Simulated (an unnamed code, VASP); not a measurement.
**Zn35CuO36 (Cu on a Zn site in ZnO): VASP beside the unnamed code**

Wanted: the spread between two codes on one cell, functional and k mesh. The cell is taken from a series of runs on this material, whose earlier steps may have relaxed, scaled, displaced or heated it; both programs get it as it stands.

Program: the unnamed code. Level of theory: plane waves, with VASP 6.6.1 beside it; PBE, DFT+U. Results are calculated unless marked as measured.

### Step 1. Set-up

The cell holds 72 atoms: 35 Zn, 36 O and 1 Cu. Cell: a = 9.839 Å, b = 9.839 Å, c = 10.587 Å, α = 90.0°, β = 90.0°, γ = 120.0°. It derives from ZnO (ZnO (P6_3mc)). Nearest the centre at fractional (0.556, 0.444, 0.500): Cu72 at 0.09 Å, O53 at 1.99 Å, O54 at 1.99 Å, O49 at 2.02 Å, O65 at 2.03 Å, Zn19 at 3.19 Å, Zn13 at 3.24 Å, Zn28 at 3.24 Å.

### Step 2. The unnamed code: single point, PBE, DFT+U

The unnamed code runs on its default PAW (the set named soft_2) files.

With cell and atoms fixed, the geometry can't cause a difference; cores, projectors, grids and the points listed under the comparison can.

The input, input.yaml:

```yaml
crystal:
  lattice:
    - [9.83855992, 0.0, 0.0]
    - [-4.91927996, 8.52044283, 0.0]
    - [0.0, 0.0, 10.58650209]
  atoms:
    - { symbol: Zn, position: [0.11019231, 0.223553615, 0.249473497] }
    - { symbol: Zn, position: [0.222496235, 0.111521844, -0.000225212] }
    - { symbol: O, position: [0.221250455, 0.112229706, 0.18943623] }
    - { symbol: O, position: [0.10902223, 0.222858972, 0.439121632] }
    - { symbol: Zn, position: [0.110993018, 0.223126143, 0.749573906] }
    - { symbol: Zn, position: [0.217201868, 0.110083862, 0.501516174] }
    - { symbol: O, position: [0.221625576, 0.110994861, 0.690629118] }
    - { symbol: O, position: [0.11115658, 0.222441733, 0.939143852] }
    - { symbol: Zn, position: [0.111236626, 0.55658795, 0.249772934] }
    - { symbol: Zn, position: [0.22388725, 0.444934496, -0.001690629] }
    - { symbol: O, position: [0.22172097, 0.445320621, 0.187915722] }
    - { symbol: O, position: [0.111935022, 0.55579496, 0.439524237] }
    - { symbol: Zn, position: [0.113474083, 0.555835711, 0.749310947] }
    - { symbol: Zn, position: [0.225927089, 0.44546464, 0.49811791] }
    - { symbol: O, position: [0.224825062, 0.444959925, 0.688115625] }
    - { symbol: O, position: [0.111995402, 0.555789711, 0.939129339] }
    - { symbol: Zn, position: [0.110845598, 0.890039599, 0.249826847] }
    - { symbol: Zn, position: [0.223098762, 0.777823252, -8.0153e-05] }
    - { symbol: O, position: [0.2221291, 0.778806628, 0.189598163] }
    - { symbol: O, position: [0.111482902, 0.88936573, 0.439395891] }
    - { symbol: Zn, position: [0.111988324, 0.889053475, 0.75091029] }
    - { symbol: Zn, position: [0.222644615, 0.778252616, 0.499638794] }
    - { symbol: O, position: [0.222852327, 0.778079395, 0.689331453] }
    - { symbol: O, position: [0.111830168, 0.889077289, 0.940279387] }
    - { symbol: Zn, position: [0.442612923, 0.223408184, 0.251210431] }
    - { symbol: Zn, position: [0.555473058, 0.110795233, 0.00039636] }
    - { symbol: O, position: [0.554137255, 0.112431034, 0.190441273] }
    - { symbol: O, position: [0.437153856, 0.218795922, 0.441603966] }
    - { symbol: Zn, position: [0.444429777, 0.221066457, 0.749605767] }
    - { symbol: Zn, position: [0.55341954, 0.111007409, 0.500463863] }
    - { symbol: O, position: [0.555663472, 0.109839459, 0.68965213] }
    - { symbol: O, position: [0.444473186, 0.221767583, 0.939424163] }
    - { symbol: Zn, position: [0.444335858, 0.5566062, 0.24727495] }
    - { symbol: Zn, position: [0.556925578, 0.443994273, -0.000766049] }
    - { symbol: O, position: [0.555998892, 0.444821852, 0.188986739] }
    - { symbol: O, position: [0.44629874, 0.554777275, 0.434946743] }
    - { symbol: Zn, position: [0.447982259, 0.553132667, 0.746466706] }
    - { symbol: Cu, position: [0.560952997, 0.440215418, 0.495589339], spin: 1.0 }
    - { symbol: O, position: [0.559931608, 0.441215758, 0.688206454] }
    - { symbol: O, position: [0.445988936, 0.554984701, 0.93709469] }
    - { symbol: Zn, position: [0.444352745, 0.889681047, 0.249798475] }
    - { symbol: Zn, position: [0.556054062, 0.777145178, -0.001688929] }
    - { symbol: O, position: [0.555671306, 0.779227996, 0.187916168] }
    - { symbol: O, position: [0.445054965, 0.888914425, 0.439549282] }
    - { symbol: Zn, position: [0.445110817, 0.887511112, 0.749257514] }
    - { symbol: Zn, position: [0.555517532, 0.775104174, 0.498133801] }
    - { symbol: O, position: [0.556122986, 0.776289388, 0.688132007] }
    - { symbol: O, position: [0.445081506, 0.888910567, 0.93907851] }
    - { symbol: Zn, position: [0.77670689, 0.224204754, 0.249888491] }
    - { symbol: Zn, position: [0.889138639, 0.111903753, -0.000245029] }
    - { symbol: O, position: [0.887889811, 0.113123084, 0.189425361] }
    - { symbol: O, position: [0.775709149, 0.225215399, 0.439711312] }
    - { symbol: Zn, position: [0.777577863, 0.223381732, 0.750303054] }
    - { symbol: Zn, position: [0.887062659, 0.113935083, 0.499786565] }
    - { symbol: O, position: [0.888773061, 0.112316083, 0.689402248] }
    - { symbol: O, position: [0.77779646, 0.223177116, 0.940072738] }
    - { symbol: Zn, position: [0.777262161, 0.558184918, 0.251167709] }
    - { symbol: Zn, position: [0.890114012, 0.445446052, 0.000466314] }
    - { symbol: O, position: [0.888501707, 0.44688707, 0.190531763] }
    - { symbol: O, position: [0.781950369, 0.563750521, 0.441728536] }
    - { symbol: Zn, position: [0.780020898, 0.55666551, 0.749735727] }
    - { symbol: Zn, position: [0.889858811, 0.447360223, 0.500534662] }
    - { symbol: O, position: [0.891169401, 0.445344809, 0.689679471] }
    - { symbol: O, position: [0.779203247, 0.556483423, 0.939526685] }
    - { symbol: Zn, position: [0.777396755, 0.890816235, 0.249463448] }
    - { symbol: Zn, position: [0.889423814, 0.778470324, -0.000134138] }
    - { symbol: O, position: [0.888610333, 0.779568133, 0.18953763] }
    - { symbol: O, position: [0.778128341, 0.892008601, 0.439119193] }
    - { symbol: Zn, position: [0.777915501, 0.890094533, 0.749615805] }
    - { symbol: Zn, position: [0.890859827, 0.783899098, 0.501580609] }
    - { symbol: O, position: [0.890023381, 0.779427042, 0.690655822] }
    - { symbol: O, position: [0.77857212, 0.889859166, 0.93918514] }
  host:
    repeats: [3, 3, 2]
    atoms:
      - { symbol: Zn, position: [0.333333333, 0.666666667, 0.499967103] }
      - { symbol: Zn, position: [0.666666667, 0.333333333, -3.2897e-05] }
      - { symbol: O, position: [0.666666667, 0.333333333, 0.379042897] }
      - { symbol: O, position: [0.333333333, 0.666666667, 0.879042897] }
basis:
  ecutwfc: 420
  xc_grid: 2
hamiltonian:
  xc: pbe
  hubbard: { sites: [{ species: Cu, l: d, u_eff: 5.0 }] }
kpoints:
  mp_grid: { grid: [2, 2, 2], shift: [0.5, 0.5, 0.5] }
magnetization:
  spin_polarized: true
  initial_magnetization: 1
  spin_locking: { lock_magnetization: hard }
scf:
  occupations: { method: fermi_dirac, width: 0.01 }
  max_iter: 120
output:
  forces: true
  charged_corrections:
    epsilon: [5.21, 5.21, 5.27]
    static_epsilon: [10.56, 10.56, 11.59]
    defect_position: [0.555556, 0.444444, 0.499984]
  eigenvalues: true
checkpoint:
  read: "../relax0.run"
  write: "../point0.run"
  compress: false
  write_wavefunctions: true
  write_every: 100000
```

Command:

```console
dft run input.yaml --threads 4 --pin off --max-ram 14131MiB --backend cpu --events-out ev --progress --plain --runs-dir out
```

Numbers of over 12 decimals in the logs are rounded to 6 here.

Log:

```text
Zn: projections on atomic orbitals take those of the free atom [Ar] 3d10 4s2, of charge +0.00 (hamiltonian.pseudopotentials.projection_atoms); the dataset's partial waves leave at most 6.8e-7 of an orbital's norm unspanned inside its sphere
O: projections on atomic orbitals take those of the free atom [He] 2s2 2p4, of charge +0.00 (hamiltonian.pseudopotentials.projection_atoms); the dataset's partial waves leave at most 1.9e-8 of an orbital's norm unspanned inside its sphere
Cu: projections on atomic orbitals take those of the free atom [Ne] 3s2 3p6 3d10 4s1, of charge +0.00 (hamiltonian.pseudopotentials.projection_atoms); the dataset's partial waves leave at most 2.0e-6 of an orbital's norm unspanned inside its sphere
Engine: dft, aarch64-unknown-linux-gnu
Pseudopotentials: kind: paw
Pseudopotential: Zn, paw, valence charge 12, recommended cutoff 420 eV (normal), Zn.paw
Pseudopotential: O, paw, valence charge 6, recommended cutoff 420 eV (normal), O.paw
Pseudopotential: Cu, paw, valence charge 19, recommended cutoff 420 eV (normal), Cu.paw
Functional definition: PBE
  parameter kappa = 0.804
  parameter beta = 0.066725
  exchange = pbe_x(kappa = kappa, mu = beta*pi^2/3)
  correlation = pbe_c(beta = beta)
Crystal: 72 atoms, lattice volume = 887.455 Å³
Basis set: ecut = 420 eV, 17351 PW (Γ), exchange–correlation on 144×144×144 points (8 copies of the dense FFT grid, shifted against one another)
Bands: 400, of which v1, the nominal top of the filled ones, is band 328 counted from 1 (327 counted from 0)
Symmetry: 1 space group operations
Space group: P1 (ITA 1), of the structure as read, at distance tolerance 9.6e-5 Å
Magnetic group: BNS 1.1 (UNI 1), of the structure as read, at distance tolerance 9.6e-5 Å
k-points: 4 of 8 (time reversal used)
Non-local potential: Zn, projectors of the file, l = 0: 2, l = 1: 2, l = 2: 3, l = 3: 1
Non-local potential: O, projectors of the file, l = 0: 2, l = 1: 2, l = 2: 1
Non-local potential: Cu, projectors of the file, l = 0: 3, l = 1: 2, l = 2: 3, l = 3: 1
PAW form: soft (Blöchl's): semilocal exchange-correlation on the pseudo side does not see the compensation charge
PAW one-centre angular grid: Zn, 590 points (default); XC on 64 Gauss nodes
PAW one-centre angular grid: O, 110 points (default); XC on 64 Gauss nodes
PAW one-centre angular grid: Cu, 590 points (default); XC on 64 Gauss nodes
Initial density: read from a saved state, or passed on in memory by an earlier SCF of this step, an earlier step, the calling program or the single point that the run made first
Stability of the state it starts from, as read at its close in the collinear treatment: not read negative (Ritz values of 1 − χ₀K, real part plus size of imaginary part, from 0.098 to 0.11, by its mixing steps under no symmetry); read among states of the locked total moment alone; its run was given moments
Starting moments: Σ|m| = 1 μB on 1 of 72 sites; this step starts from the density that it was given
Initial wavefunctions: pseudopotential atomic-orbital guess — the wavefunctions supplied were not used: k-point sampling differs
Functional: x = pbe(κ = 0.804, μ = 0.219515), c = pbe(β = 0.066725)
iter 1 solved again at ethr=1.69e-6 eV; its pass at ethr=3.10e-3 eV (dr2=1.10e-2 eV) is discarded
SCF iter   1: F=—  HF=-143229.310836 eV  |F-HF|=—  |Δ(HF+E_count)|=         —  Δρ=8.11e-4 (↑7.60e-4 ↓8.11e-4)  dr2=8.73e-3  dr2_m=1.07e-4  M=1.000 μB ∫|m|=1.063 μB  β_m=0.30  ethr=1.69e-6  ⟨swp⟩=4.5  Hψ=20377  notcnv=0
preconditioner: auto → Resta (q_TF=auto, 2.594 Å⁻¹)  ε∞=7.6  [insulator: Δε(μ)=0.754 eV  Ē_g=12.338 eV  σ=0.010 eV  W_gap=1.00  n_scr=242 (ndim 8)  ℏωp=31.7 eV  f_vac=0.043  D(μ)=0.00/eV (n_scr^D=0)  ε∞_Penn≈7.6]
spin=Collinear: Resta preconditioning applied to the charge; magnetization (m = ρ↑ − ρ↓) channel mixes plain (no charge-response kernel on spin).
SCF iter   2: F=—  HF=-143229.309328 eV  |F-HF|=—  |Δ(HF+E_count)|=   1.51e-3  Δρ=5.16e-4 (↑4.99e-4 ↓5.16e-4)  dr2=2.81e-3  dr2_m=2.68e-5  M=1.000 μB ∫|m|=1.063 μB  β_m=0.48  ethr=1.33e-6  ⟨swp⟩=1.5  Hψ=3204  notcnv=0
SCF iter   3: F=—  HF=-143229.308782 eV  |F-HF|=—  |Δ(HF+E_count)|=   5.45e-4  Δρ=2.43e-4 (↑1.67e-4 ↓2.43e-4)  dr2=6.54e-4  dr2_m=4.42e-5  M=1.000 μB ∫|m|=1.062 μB  β_m=0.50  ethr=4.29e-7  ⟨swp⟩=2.0  Hψ=5658  notcnv=0
SCF iter   4: F=—  HF=-143229.308729 eV  |F-HF|=—  |Δ(HF+E_count)|=   5.29e-5  Δρ=9.19e-5 (↑6.59e-5 ↓9.19e-5)  dr2=1.25e-4  dr2_m=3.41e-6  M=1.000 μB ∫|m|=1.061 μB  β_m=0.47  ethr=9.98e-8  ⟨swp⟩=2.0  Hψ=5824  notcnv=0
SCF iter   5: F=—  HF=-143229.308733 eV  |F-HF|=—  |Δ(HF+E_count)|=   3.90e-6  Δρ=3.07e-5 (↑2.51e-5 ↓3.07e-5)  dr2=1.83e-5  dr2_m=9.12e-7  M=1.000 μB ∫|m|=1.061 μB  β_m=0.73  ethr=1.90e-8  ⟨swp⟩=2.0  Hψ=5820  notcnv=0
[...]
k-point 2 ↑: bands = [... 324 lower, 6.3688, 6.4728, 6.5900, 6.6828, 8.3323, 9.6160, 10.0360, 10.6600, ... 68 higher]
  k-point 3 ↓: bands = [... 324 lower, 6.4851, 6.6303, 6.7022, 7.4463, 8.3561, 9.6251, 10.0445, 10.6648, ... 68 higher]
Occupation matrices written to <dir>
```

It took 9.5 min on 4 threads of Arm Neoverse V2, shared host; peak memory 7.1 GiB.

[end of part 1 of 2]

[Lines on the potential files, build, host, timing and source positions are cut from VASP's logs without a mark.]

[Logs are printed without paths, hosts, clocks, repeated set-up lines and the standing remarks that a program may print on its own settings, such as how far it seeks lower states.]

[Hosts, paths, dates, database ids (printed as entryN), source tags and the programs' standing remarks are cut or masked in the printed files.]

[VASP runs that did not converge can be left out without a line of their own.]
